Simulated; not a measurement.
Runs of the program on ZrO2. The typed cell holds 9 atoms: a = 5.421 Å, b = 5.426 Å, c = 5.743 Å, α = 107.33°, β = 107.32°, γ = 110.93°. The cell comes from a database or a generator and needn't be the stable form of this composition.

```csv
level,gap on the mesh (eV),pressure (GPa),largest force (eV/Å)
LDA,(b),(c),0.41
r2SCAN,4.58,-0.3,0.03
PBE,4.07,2.3,0.16
PBEsol,4.01,-2.3,(a)
```

Alike in all rows: task band structure; potentials or basis all-electron LAPW, scalar-relativistic; no spin polarisation; cell as given; k mesh 6 × 6 × 6; cutoff (eV) 335; smearing fermi-dirac 0.05 eV; basis error allowed 0.002 eV/atom.

Fill in the values left out.

(a) 0.14; (b) 3.97; (c) -6.1.

A k mesh can miss the band edges, and the runs leave out spin-orbit coupling on Zr.

Time and hardware: 4 timed runs behind this (inputs of 9 atoms) took 3 to 3.3 min of wall time each, on 8 threads of Intel Xeon at 2.5 GHz (Skylake/Cascade Lake). The hosts were shared, and the program was a development build.
